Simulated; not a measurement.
Na2S: the effect of functional

Crystal: Na2S.

```xyz
3
Lattice="0.0000 3.2515 3.2515 3.2515 0.0000 3.2515 3.2515 3.2515 0.0000" Properties=species:S:1:pos:R:3 pbc="T T T"
S     0.0000    0.0000    0.0000
Na    4.8773    4.8773    4.8773
Na    1.6258    1.6258    1.6258
```

The cell isn't the ideal one: volume scaled by 0.98.

Alike in all runs:

- Program: an electronic-structure code
- Task: single point
- Potentials or basis: all-electron LAPW, scalar-relativistic
- Basis error allowed: 0.002 eV/atom
- k mesh: 7 × 7 × 7
- Occupations: fermi-dirac, width 0.05 eV
- Spin: no spin polarisation

Task: One run gave: gap on the mesh 2.30 eV; pressure -1.6 GPa. Which functional did it use?
A. PBEsol
B. LDA
C. r2SCAN

Result: B.

```tsv
functional	cutoff	gap on the mesh (eV)	pressure (GPa)
LDA	146 eV (chosen from the basis error)	2.30	-1.6
PBEsol	145 eV (chosen from the basis error)	2.43	0.0
r2SCAN	146 eV (chosen from the basis error)	3.10	0.1
```

Wall time of the runs with 3 atoms in the input: LDA single point, 1.7 s; PBEsol single point, 1.8 s; r2SCAN single point, 2.5 s. They ran on 2 threads of Arm Neoverse V1. The times give a sense of scale, and aren't a controlled comparison. The hosts were shared, and the program was a development build.
